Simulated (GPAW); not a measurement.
A run of GPAW 26.7.0 is set up as follows.

run.py

```python
from ase import Atoms
from ase.calculators.mixing import SumCalculator
from ase.filters import FrechetCellFilter
from ase.io import write
from ase.optimize import BFGS
from dftd3.ase import DFTD3
from gpaw import GPAW, PW, setup_paths

setup_paths.insert(0, '.')

atoms = Atoms(['Nb', 'Nb', 'Co', 'Co', 'Co', 'Co'],
              cell=[[0.0, 3.387, 3.387],
                    [3.387, 0.0, 3.387],
                    [3.387, 3.387, 0.0]],
              scaled_positions=[[0.75, 0.75, 0.75],
                                [0.5, 0.5, 0.5],
                                [0.125, 0.625, 0.125],
                                [0.125, 0.125, 0.625],
                                [0.625, 0.125, 0.125],
                                [0.125, 0.125, 0.125]],
              pbc=True)
atoms.set_initial_magnetic_moments([0.0, 0.0, 2.0, 2.0, 2.0, 2.0])

calc = GPAW(mode=PW(600),
            xc='PBEsol',
            kpts={'size': (5, 5, 5), 'gamma': True},
            occupations={'name': 'fermi-dirac', 'width': 0.05},
            nbands=58,
            convergence={'density': 1e-05, 'forces': 0.0001},
            maxiter=150,
            txt='gpaw.txt')
atoms.calc = SumCalculator([calc, DFTD3(method='pbesol', damping='d3bj')])
opt = BFGS(FrechetCellFilter(atoms), trajectory='relax.traj', logfile='-')
done = opt.run(fmax=0.02, steps=60)
calc.write('gs.gpw')
write('result.traj', atoms)
print('Converged:', done)
print('Cell:', atoms.cell.cellpar().round(4))
print('Volume:', round(atoms.get_volume(), 4))
print(atoms.get_scaled_positions().round(5))
```

Potentials or basis: PAW data sets generated in the run's folder for this functional, pw.

Command:

```bash
$ gpaw-setup -f PBEsol Co Nb
$ OMP_NUM_THREADS=1 python run.py
```

(1) Estimate the net moment.

(2) Predict the relaxed cell.

## Answers

(1) 1.06 μB per cell.

(2) a = 4.659 Å, b = 4.659 Å, c = 4.659 Å, α = 60.00°, β = 60.00°, γ = 60.00°.

Caveat: each step starts from the last one's moments, so a moment once lost doesn't come back; the real-space grid changes only in steps as the cell moves.

The PBEsol+D3(BJ) cell relaxation behind this (6 atoms in its input) took 9.3 min (wall time) on one thread of Arm Neoverse V1. The host was shared with other jobs.
